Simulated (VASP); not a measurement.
# TiH (P6_3/mmc) in VASP: a series of runs

Aim: see how the results for TiH move with the level of theory and the settings. Levels: PBE+rVV10+U, PBEsol. Tasks: single point.

Program: VASP 6.6.1. These are calculated values, not measurements. Logs are shortened: lines on timing, memory, paths and dates and some standing lists are left out, and cuts for length are marked.

### 1 Starting point

Symmetry: P6_3/mmc, No. 194, hexagonal system. The conventional cell has a = 2.878 Å, b = 2.878 Å, c = 5.263 Å, α = 90.00°, β = 90.00°, γ = 120.00°. Ti (site symmetry -3m) has 6 H at 2.12 Å as nearest neighbours. H (site symmetry -6m2) is surrounded by 6 Ti at 2.12 Å.

The cell comes from a database or a generator and needn't be the stable form of this composition.

### 2 Single point, PBE+rVV10+U

Input file INCAR:

```
ALGO = Normal
BPARAM = 10.0
CPARAM = 0.0093
EDIFF = 1E-6
ENCUT = 520
GGA = PE
ISIF = 2
ISMEAR = 1
IVDW_NL = 2
KSPACING = 0.3
LASPH = T
LCHARG = F
LDAU = T
LDAUJ = 0 0
LDAUL = 2 -1
LDAUPRINT = 1
LDAUTYPE = 2
LDAUU = 5 0
LMAXMIX = 4
LREAL = F
LUSE_VDW = T
LWAVE = F
NELM = 100
PREC = Accurate
SIGMA = 0.01
```

Input file POSCAR:

```
TiH
2.8776
    0.999993577252      0.000000000000      0.000000000000
   -0.499996788609      0.866019841500      0.000000000000
    0.000000000000      0.000000000000      1.829056852933
Ti H
2 2
Direct
    0.0000000000      0.0000000000      0.5000000000
    0.0000000000      0.0000000000      0.0000000000
    0.3333333333      0.6666666667      0.2500000000
    0.6666666667      0.3333333333      0.7500000000
```

Potentials or basis: VASP PAW PBE potentials, release 64 (Ti_sv, H).

The run is started by

```sh
$ cat potpaw_PBE.64/Ti_sv/POTCAR potpaw_PBE.64/H/POTCAR > POTCAR
$ mpirun -np 1 vasp_std > vasp.out
```

OUTCAR:

```text
BPARAM = 10.0
   EDIFF = 1E-6
   ENCUT = 520
   GGA = PE
   ISIF = 2
   ISMEAR = 1
   IVDW_NL = 2
   LASPH = T
   LREAL = F
   NELM = 100
   PREC = Accurate

 ion  position               nearest neighbor table
   1  0.000  0.000  0.500-   2 2.63   2 2.63
   2  0.000  0.000  0.000-   1 2.63   1 2.63
   3  0.333  0.667  0.250-
   4  0.667  0.333  0.750-

  LATTYP: Found a hexagonal cell.
 ALAT       =     2.8775815179
 C/A-ratio  =     1.8290686006

  Lattice vectors:

 A1 = (   2.8775815179,   0.0000000000,   0.0000000000)
 A2 = (  -1.4387907589,   2.4920586959,   0.0000000000)
 A3 = (   0.0000000000,   0.0000000000,   5.2632940000)

Analysis of symmetry for initial positions (statically):
=====================================================================
 Subroutine PRICEL returns:
 Original cell was already a primitive cell.

 Routine SETGRP: Setting up the symmetry group for a
 hexagonal supercell.

 Subroutine GETGRP returns: Found 24 space group operations
 (whereof 12 operations were pure point group operations)
 out of a pool of 24 trial point group operations.

The static configuration has the point symmetry D_3d.
 The point group associated with its full space group is D_6h.

Analysis of symmetry for dynamics (positions and initial velocities):
=====================================================================
 Subroutine PRICEL returns:
 Original cell was already a primitive cell.

 Routine SETGRP: Setting up the symmetry group for a
 hexagonal supercell.

 Subroutine GETGRP returns: Found 24 space group operations
 (whereof 12 operations were pure point group operations)
 out of a pool of 24 trial point group operations.

The dynamic configuration has the point symmetry D_3d.
 The point group associated with its full space group is D_6h.

 Subroutine INISYM returns: Found 24 space group operations
 (whereof 12 operations are pure point group operations),
 and found     1 'primitive' translations

----------------------------------------------------------------------------------------

                                     Primitive cell

  volume of cell :      37.7436

  direct lattice vectors                    reciprocal lattice vectors
     2.877581518  0.000000000  0.000000000     0.347514047  0.200637329  0.000000000
    -1.438790759  2.492058696  0.000000000     0.000000000  0.401274658  0.000000000
     0.000000000  0.000000000  5.263294000     0.000000000  0.000000000  0.189995087

  length of vectors
     2.877581518  2.877581518  5.263294000     0.401274658  0.401274658  0.189995087

  position of ions in fractional coordinates (direct lattice)
     0.000000000  0.000000000  0.500000000
     0.000000000  0.000000000  0.000000000
     0.333333333  0.666666667  0.250000000
     0.666666667  0.333333333  0.750000000

  ion indices of the primitive-cell ions
   primitive index   ion index
                 1           1
                 2           2
                 3           3
                 4           4

----------------------------------------------------------------------------------------

Automatic generation of k-mesh.
 Grid dimensions derived from KSPACING:
[... 100 lines left out ...]
   LEPSILON=     F    determine dielectric tensor
   LRPA    =     F    only Hartree local field effects (RPA)
 non-spin polarized calculation
 Methfessel and Paxton  Order N= 1 SIGMA  =   0.01
  energy-cutoff  :      520.00
  volume of cell :       37.74
 maximum number of plane-waves:      1051
 NGX is ok and might be reduce to    24
   NGX = 11   NGY = 11   NGZ = 19

atom =   1  type =  1  l = 2

 onsite density matrix

spin component  1

  0.1834  0.0000 -0.0000 -0.0311 -0.0000
  0.0000  0.0776  0.0000  0.0000 -0.0311
 -0.0000  0.0000  0.4561  0.0000 -0.0000
 -0.0311  0.0000  0.0000  0.0776 -0.0000
 -0.0000 -0.0311 -0.0000 -0.0000  0.1834

spin component  2

  0.1834  0.0000 -0.0000 -0.0311 -0.0000
  0.0000  0.0776  0.0000  0.0000 -0.0311
 -0.0000  0.0000  0.4561  0.0000 -0.0000
 -0.0311  0.0000  0.0000  0.0776 -0.0000
 -0.0000 -0.0311 -0.0000 -0.0000  0.1834

 occupancies and eigenvectors

  o =  0.0692  v = -0.0861  0.9115  0.0000 -0.3167  0.2479  0.0000  0.0000  0.0000  0.0000  0.0000      0.0000  0.0000  0.0000  0.0000  0.0000  0.0000  0.0000  0.0000  0.0000  0.0000
  o =  0.0692  v =  0.0000  0.0000  0.0000  0.0000  0.0000 -0.0861  0.9115  0.0000 -0.3167  0.2479      0.0000  0.0000  0.0000  0.0000  0.0000  0.0000  0.0000  0.0000  0.0000  0.0000
  o =  0.0692  v =  0.0000  0.0000  0.0000  0.0000  0.0000  0.2479  0.3167  0.0000  0.9115  0.0861      0.0000  0.0000  0.0000  0.0000  0.0000  0.0000  0.0000  0.0000  0.0000  0.0000
  o =  0.0692  v =  0.2479  0.3167  0.0000  0.9115  0.0861  0.0000  0.0000  0.0000  0.0000  0.0000      0.0000  0.0000  0.0000  0.0000  0.0000  0.0000  0.0000  0.0000  0.0000  0.0000
  o =  0.1919  v =  0.3167  0.2479 -0.0000 -0.0862 -0.9115  0.0000  0.0000  0.0000  0.0000  0.0000      0.0000  0.0000  0.0000  0.0000  0.0000  0.0000  0.0000  0.0000  0.0000  0.0000
  o =  0.1919  v =  0.0000  0.0000  0.0000  0.0000  0.0000  0.3167  0.2479 -0.0000 -0.0862 -0.9115      0.0000  0.0000  0.0000  0.0000  0.0000  0.0000  0.0000  0.0000  0.0000  0.0000
  o =  0.1919  v = -0.9115  0.0862 -0.0000  0.2479 -0.3167  0.0000  0.0000  0.0000  0.0000  0.0000      0.0000  0.0000  0.0000  0.0000  0.0000  0.0000  0.0000  0.0000  0.0000  0.0000
  o =  0.1919  v =  0.0000  0.0000  0.0000  0.0000  0.0000 -0.9115  0.0862 -0.0000  0.2479 -0.3167      0.0000  0.0000  0.0000  0.0000  0.0000  0.0000  0.0000  0.0000  0.0000  0.0000
  o =  0.4561  v = -0.0000  0.0000  1.0000  0.0000 -0.0000  0.0000  0.0000  0.0000  0.0000  0.0000      0.0000  0.0000  0.0000  0.0000  0.0000  0.0000  0.0000  0.0000  0.0000  0.0000
  o =  0.4561  v =  0.0000  0.0000  0.0000  0.0000  0.0000 -0.0000  0.0000  1.0000  0.0000 -0.0000      0.0000  0.0000  0.0000  0.0000  0.0000  0.0000  0.0000  0.0000  0.0000  0.0000

atom =   2  type =  1  l = 2

 onsite density matrix

spin component  1

  0.1834 -0.0000 -0.0000  0.0311 -0.0000
 -0.0000  0.0776 -0.0000  0.0000  0.0311
 -0.0000 -0.0000  0.4561 -0.0000 -0.0000
  0.0311  0.0000 -0.0000  0.0776  0.0000
 -0.0000  0.0311 -0.0000  0.0000  0.1834

spin component  2

  0.1834 -0.0000 -0.0000  0.0311 -0.0000
 -0.0000  0.0776 -0.0000  0.0000  0.0311
 -0.0000 -0.0000  0.4561 -0.0000 -0.0000
  0.0311  0.0000 -0.0000  0.0776  0.0000
 -0.0000  0.0311 -0.0000  0.0000  0.1834

 occupancies and eigenvectors

  o =  0.0692  v = -0.0862 -0.9115  0.0000  0.3167  0.2479  0.0000  0.0000  0.0000  0.0000  0.0000      0.0000  0.0000  0.0000  0.0000  0.0000  0.0000  0.0000  0.0000  0.0000  0.0000
  o =  0.0692  v =  0.0000  0.0000  0.0000  0.0000  0.0000 -0.0862 -0.9115  0.0000  0.3167  0.2479      0.0000  0.0000  0.0000  0.0000  0.0000  0.0000  0.0000  0.0000  0.0000  0.0000
  o =  0.0692  v =  0.0000  0.0000  0.0000  0.0000  0.0000  0.2479 -0.3167  0.0000 -0.9115  0.0862      0.0000  0.0000  0.0000  0.0000  0.0000  0.0000  0.0000  0.0000  0.0000  0.0000
  o =  0.0692  v =  0.2479 -0.3167  0.0000 -0.9115  0.0862  0.0000  0.0000  0.0000  0.0000  0.0000      0.0000  0.0000  0.0000  0.0000  0.0000  0.0000  0.0000  0.0000  0.0000  0.0000
  o =  0.1919  v =  0.3166 -0.2480 -0.0000  0.0861 -0.9115  0.0000  0.0000  0.0000  0.0000  0.0000      0.0000  0.0000  0.0000  0.0000  0.0000  0.0000  0.0000  0.0000  0.0000  0.0000
  o =  0.1919  v =  0.0000  0.0000  0.0000  0.0000  0.0000  0.3166 -0.2480 -0.0000  0.0861 -0.9115      0.0000  0.0000  0.0000  0.0000  0.0000  0.0000  0.0000  0.0000  0.0000  0.0000
  o =  0.1919  v = -0.9115 -0.0861 -0.0000 -0.2480 -0.3166  0.0000  0.0000  0.0000  0.0000  0.0000      0.0000  0.0000  0.0000  0.0000  0.0000  0.0000  0.0000  0.0000  0.0000  0.0000
  o =  0.1919  v =  0.0000  0.0000  0.0000  0.0000  0.0000 -0.9115 -0.0861 -0.0000 -0.2480 -0.3166      0.0000  0.0000  0.0000  0.0000  0.0000  0.0000  0.0000  0.0000  0.0000  0.0000
  o =  0.4561  v = -0.0000 -0.0000  1.0000 -0.0000 -0.0000  0.0000  0.0000  0.0000  0.0000  0.0000      0.0000  0.0000  0.0000  0.0000  0.0000  0.0000  0.0000  0.0000  0.0000  0.0000
  o =  0.4561  v =  0.0000  0.0000  0.0000  0.0000  0.0000 -0.0000 -0.0000  1.0000 -0.0000 -0.0000      0.0000  0.0000  0.0000  0.0000  0.0000  0.0000  0.0000  0.0000  0.0000  0.0000

 number of electron      25.9999991 magnetization

 Free energy of the ion-electron system (eV)
  ---------------------------------------------------
  ext. energy  EPLUGINS =         0.00000000
  ---------------------------------------------------
  free energy    TOTEN  =       -14.91573231 eV

  energy without entropy =      -14.91552469  energy(sigma->0) =      -14.91566310

 E-fermi :   9.2077     XC(G=0): -11.7438

 val. band max:        9.2076774822   @ k =   0.3333   0.1111   0.5000
 cond. band min:       9.2340105066   @ k =   0.4444   0.1111   0.5000
 fundamental gap:      0.0263330244
 Fermi energy:         9.2076811396

 k-point     1 :       0.0000    0.0000    0.0000
  band No.  band energies     occupation
      1     -48.6766      2.00000
      2     -48.5492      2.00000
      3     -25.1792      2.00000
      4     -24.6872      2.00000
      5     -24.6872      2.00000
      6     -24.6058      2.00000
[... 457 lines left out ...]
      4     -25.0853      2.00000
      5     -24.9994      2.00000
      6     -24.9994      2.00000
[... 9 lines left out ...]
     16      11.5157      0.00000
     17      11.7286      0.00000

 [... further k-points ...]

------------------------ aborting loop because EDIFF is reached ----------------------------------------

  FORCE on cell =-STRESS in cart. coord.  units (eV):
  Direction    XX          YY          ZZ          XY          YZ          ZX
  --------------------------------------------------------------------------------------
  -------------------------------------------------------------------------------------
  Total        2.3249832      2.3249831      2.8956350      0.0000000      0.0000000     -0.0000000
  in kB       98.6931157     98.6931157    122.9166924      0.0000000      0.0000000     -0.0000000
  external PRESSURE =     106.7676413 kB  Pullay stress =       0.0000000 kB

 VOLUME and BASIS-vectors are now :
 -----------------------------------------------------------------------------
  energy-cutoff  :      520.00
  volume of cell :       37.74
      direct lattice vectors                 reciprocal lattice vectors
     2.877581518  0.000000000  0.000000000     0.347514047  0.200637329  0.000000000
    -1.438790759  2.492058696  0.000000000     0.000000000  0.401274658  0.000000000
     0.000000000  0.000000000  5.263294000     0.000000000  0.000000000  0.189995087

 POSITION                                       TOTAL-FORCE (eV/Angst)
 -----------------------------------------------------------------------------------
      0.00000      0.00000      2.63165         0.000000      0.000000      0.000000
      0.00000      0.00000      0.00000         0.000000      0.000000      0.000000
     -0.00000      1.66137      1.31582        -0.000000      0.000000     -0.000000
      1.43879      0.83069      3.94747         0.000000      0.000000     -0.000000
 -----------------------------------------------------------------------------------
    total drift:                               -0.000000      0.000000      0.000000

  FREE ENERGIE OF THE ION-ELECTRON SYSTEM (eV)
  ---------------------------------------------------
  free  energy   TOTEN  =       -14.9157323141 eV

  energy  without entropy=      -14.9155246861  energy(sigma->0) =      -14.91566310
```

Wall time 58 s (1 thread of Intel Xeon Platinum 8488C (Sapphire Rapids), shared host); peak memory 0.26 GiB.

What came out:

* Free energy: -14.9157 eV
* Pressure: 10.7 GPa
* Band gap on the k mesh: none (metal or under the smearing width)

Eigenvalues of the final occupation matrices:
```
    site  spin  trace               eigenvalues
site 1 d     1   0.98  0.07 0.07 0.19 0.19 0.46
site 1 d     2   0.98  0.07 0.07 0.19 0.19 0.46
site 2 d     1   0.98  0.07 0.07 0.19 0.19 0.46
site 2 d     2   0.98  0.07 0.07 0.19 0.19 0.46
```

Caveat: U without spin polarisation on a metal has little footing; pairwise dispersion overbinds metals, which lowers pressure and volume; the U is typed as a test and isn't derived for this compound.

### 3 Single point, PBEsol

Input file INCAR:

```
SYSTEM = TiH
ALGO = Normal
EDIFF = 1E-6
ENCUT = 520
GGA = PS
ISIF = 2
ISMEAR = 0
LASPH = .True.
LCHARG = .False.
LREAL = .False.
LWAVE = .False.
NBANDS = 21
NELM = 100
PREC = Accurate
SIGMA = 0.02
```

Input file KPOINTS:

```
k-points
0
Gamma
  11 11 5
  0 0 0
```

Input file POSCAR:

```
TiH
1.0
    2.8775815179      0.0000000000      0.0000000000
   -1.4387907589      2.4920586959      0.0000000000
    0.0000000000      0.0000000000      5.2632940000
Ti H
2 2
Direct
    0.0000000000      0.0000000000      0.5000000000
    0.0000000000      0.0000000000      0.0000000000
    0.3333333333      0.6666666667      0.2500000000
    0.6666666667      0.3333333333      0.7500000000
```

Potentials or basis: VASP PAW PBE potentials, release 54 (Ti_sv, H).

The run is started by

```sh
$ cat potpaw_PBE.54/Ti_sv/POTCAR potpaw_PBE.54/H/POTCAR > POTCAR
$ mpirun -np 1 vasp_std > vasp.out
```

Run time: 33 s. Hardware: 1 thread of AMD EPYC 7R43 (Zen 3), shared host; peak memory 0.14 GiB.

Results (log left out):

```
Free energy            : -24.0816 eV
Pressure               : -5.1 GPa
Band gap on the k mesh : none (metal or under the smearing width)
```

Stress tensor (GPa, compression positive):
```
-5.82  0.00  0.00
 0.00 -5.82  0.00
 0.00  0.00 -3.64
```

Levels at points of the mesh, in eV from the Fermi level:
| k point | band 10 | band 11 | band 12 | band 13 | band 14 | band 15 | band 16 | band 17 |
| --- | --- | --- | --- | --- | --- | --- | --- | --- |
| (0.00, 0.00, 0.00) | -5.78 | -2.82 | -1.66 | 0.38 | 0.38 | 1.09 | 1.09 | 1.38 |

Caveat: the PAW data sets were made with another functional, which shifts forces and pressure a little.

### 4 Single point, PBEsol

Input file run.py:

```python
from ase import Atoms
from ase.calculators.vasp import Vasp
from ase.dft.bandgap import bandgap

atoms = Atoms(
    ['Ti', 'Ti', 'H', 'H'],
    cell=[[2.8775815179, 0.0, 0.0], [-1.4387907589, 2.4920586959, 0.0], [0.0, 0.0, 5.263294]],
    scaled_positions=[[0.0, 0.0, 0.5], [0.0, 0.0, 0.0], [0.3333333333, 0.6666666667, 0.25], [0.6666666667, 0.3333333333, 0.75]],
    pbc=True,
)
calc = Vasp(
    directory='calc',
    xc='pbesol',
    pp='PBE',
    setups='recommended',
    pp_version='54',
    prec='Accurate',
    encut=520,
    ediff=1e-07,
    ismear=0,
    sigma=0.02,
    lreal=False,
    lasph=True,
    nelm=80,
    algo='Fast',
    isif=2,
    lwave=False,
    lcharg=False,
    kpts=[11, 11, 5],
    gamma=True,
    nbands=21,
)
atoms.calc = calc

print('energy (eV):', atoms.get_potential_energy())
print('free energy (eV):', atoms.get_potential_energy(force_consistent=True))
print('forces (eV/A):')
print(atoms.get_forces())
print('stress (eV/A^3, Voigt):', atoms.get_stress())
print('Fermi level (eV):', calc.get_fermi_level())
gap, top, bottom = bandgap(calc)
print('band gap (eV):', gap, 'from (spin, k, band)', top, 'to', bottom)
```

Potentials or basis: VASP PAW PBE potentials, release 54 (Ti_sv, H).

The run is started by

```sh
$ python run.py
```

Standard output:

```text
energy (eV): -24.08095631
free energy (eV): -24.08159057
forces (eV/A):
[[-0.  0. -0.]
 [-0.  0. -0.]
 [ 0. -0. -0.]
 [-0.  0.  0.]]
stress (eV/A^3, Voigt): [ 0.03619923  0.03619923  0.02258886 -0.         -0.          0.        ]
Fermi level (eV): 8.524942
band gap (eV): 0.0 from (spin, k, band) (None, None, None) to (None, None, None)
```

OUTCAR:

```text
ENCUT = 520.000000
   EDIFF = 1.00e-07
   GGA = PS
   PREC = Accurate
   ISIF = 2
   ISMEAR = 0
   NELM = 80
   LASPH = .TRUE.
   LREAL = .FALSE.

 ion  position               nearest neighbor table
   1  0.000  0.000  0.500-   2 2.63   2 2.63
   2  0.000  0.000  0.000-   1 2.63   1 2.63
   3  0.333  0.667  0.250-
   4  0.667  0.333  0.750-

[... 786 lines left out ...]
  external PRESSURE =     -50.7288174 kB  Pullay stress =       0.0000000 kB

 VOLUME and BASIS-vectors are now :
 -----------------------------------------------------------------------------
  energy-cutoff  :      520.00
  volume of cell :       37.74
      direct lattice vectors                 reciprocal lattice vectors
     2.877581518  0.000000000  0.000000000     0.347514047  0.200637329  0.000000000
    -1.438790759  2.492058696  0.000000000     0.000000000  0.401274658  0.000000000
     0.000000000  0.000000000  5.263294000     0.000000000  0.000000000  0.189995087

 POSITION                                       TOTAL-FORCE (eV/Angst)
 -----------------------------------------------------------------------------------
      0.00000      0.00000      2.63165        -0.000000      0.000000     -0.000000
      0.00000      0.00000      0.00000        -0.000000      0.000000     -0.000000
     -0.00000      1.66137      1.31582         0.000000     -0.000000     -0.000000
      1.43879      0.83069      3.94747        -0.000000      0.000000      0.000000
 -----------------------------------------------------------------------------------
    total drift:                               -0.000000      0.000000      0.000000

  FREE ENERGIE OF THE ION-ELECTRON SYSTEM (eV)
  ---------------------------------------------------
  free  energy   TOTEN  =       -24.0815905697 eV

  energy  without entropy=      -24.0803220415  energy(sigma->0) =      -24.08095631
```

INCAR:

```text
ENCUT = 520.000000
SIGMA = 0.020000
EDIFF = 1.00e-07
ALGO = Fast
GGA = PS
PREC = Accurate
ISIF = 2
ISMEAR = 0
NBANDS = 21
NELM = 80
LASPH = .TRUE.
LCHARG = .FALSE.
LWAVE = .FALSE.
LREAL = .FALSE.
```

Wall time 1.9 min (1 thread of AMD EPYC 7R43 (Zen 3), shared host); peak memory 0.13 GiB.

Results:

- Free energy: -24.0816 eV
- Pressure: -5.1 GPa
- Band gap on the k mesh: none (metal or under the smearing width)

Stress tensor (GPa, compression positive):
```
-5.80  0.00  0.00
 0.00 -5.80  0.00
 0.00  0.00 -3.62
```

Caveat: the PAW data sets were made with another functional, which shifts forces and pressure a little.

### 5 The reference run

An earlier run on the cell as given: functional PBE; potentials or basis VASP PAW PBE potentials, release 64 (Ti_sv, H); cutoff 520 eV; k mesh 11 × 11 × 5; occupations fermi-dirac, width 0.05 eV; no spin polarisation.

* Pressure: -0.4 GPa
* Band gap on the k mesh: none (metal or under the smearing width)

### 6 The runs side by side

```csv
level,potentials or basis,U,k mesh,smearing,k-point spacing,other keys,gap on the mesh (eV),pressure (GPa)
PBE+rVV10+U,"VASP PAW PBE potentials, release 64 (Ti_sv, H)",Ti d U = 5 eV,-,methfessel-paxton 0.01 eV,0.3,KSPACING = 0.3; ISMEAR = 1; SIGMA = 0.01,none,10.7
PBEsol,"VASP PAW PBE potentials, release 54 (Ti_sv, H)",-,11 × 11 × 5,gaussian 0.02 eV,-,-,none,-5.1
PBE,"VASP PAW PBE potentials, release 64 (Ti_sv, H)",-,11 × 11 × 5,fermi-dirac 0.05 eV,-,-,none,-0.4
```

Alike in all rows: task single point; no spin polarisation; cell as given; cutoff (eV) 520.

Caveats: U without spin polarisation on a metal has little footing (some runs); pairwise dispersion overbinds metals, which lowers pressure and volume (some runs); the U is typed as a test and isn't derived for this compound (some runs); the PAW data sets were made with another functional, which shifts forces and pressure a little (some runs).

Absolute energies hang on the potentials; compare differences alone.
